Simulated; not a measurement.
# HfS2: a single-point run

The task is a single-point run on HfS2. The structure is shown as the input types it.

Program: an electronic-structure code. Level of theory: density functional or hybrid calculation with the settings of its input, plane waves (as first typed). These are calculated values, not measurements.

1 further run of the same task is left out (it didn't finish).

### Step 1. The starting structure

It takes space group P-3m1 (No. 164, trigonal). Conventional cell: a = 3.630 Å, b = 3.630 Å, c = 5.879 Å, α = 90.00°, β = 90.00°, γ = 120.00°. Hf (site symmetry -3m) has 6 S at 2.54 Å as nearest neighbours. S (site symmetry 3m) is surrounded by 3 Hf at 2.54 Å.

Coordinates:

```
Hf S
1.0
     3.63025    0.00000    0.00000
    -1.81512    3.14388    0.00000
     0.00000    0.00000    5.87871
Hf S
1 2
Direct
  0.00000 0.00000 0.00000
  0.66667 0.33333 0.75538
  0.33333 0.66667 0.24462
```

### Step 2. Running it

input.yaml reads:

```yaml
crystal:
  lattice:
    - [3.6302450469, 0.0, 0.0]
    - [-1.8151225235, 3.1438844326, 0.0]
    - [0.0, 0.0, 5.8787062702]
  atoms:
    - { symbol: Hf, position: [0.0, 0.0, 0.0] }
    - { symbol: S, position: [0.6666666667, 0.3333333333, 0.7553800767] }
    - { symbol: S, position: [0.3333333333, 0.6666666667, 0.2446199233] }
kpoints:
  mp_grid: { grid: [6, 6, 4] }
hamiltonian:
  xc: r2scan
scf:
  occupations: { method: fixed }
  n_extra_bands: 4
  max_iter: 80
output:
  forces: true
  stress: true
  eigenvalues: true
basis:
  ecutrho_ratio: 2
```

Started as:

```sh
$ dft run input.yaml --threads 4 --pin off --max-ram 5529MiB --backend cpu --events-out ev --progress --plain --runs-dir out
```

What happens when this is run?

The program finished normally, with warnings (cutoff below recommended). Its log warns: «basis.ecutrho_ratio = 2 (ecutrho = 1000 eV) is below the records' recommended 2000 eV»

Look at the input: basis.ecutrho_ratio is 2. The density grid can't hold the products of the orbitals.

The test: delete basis.ecutrho_ratio (the default then holds).

Of two timed runs behind this (inputs of 3 atoms), the shorter needed 1.2 s of wall time and the longer 1.3 s, on 4 threads of Intel Xeon Platinum 8559C (Emerald Rapids). For example: r2SCAN single point, 1.2 s. The hosts were shared, so the times are rough. The program was a development build.
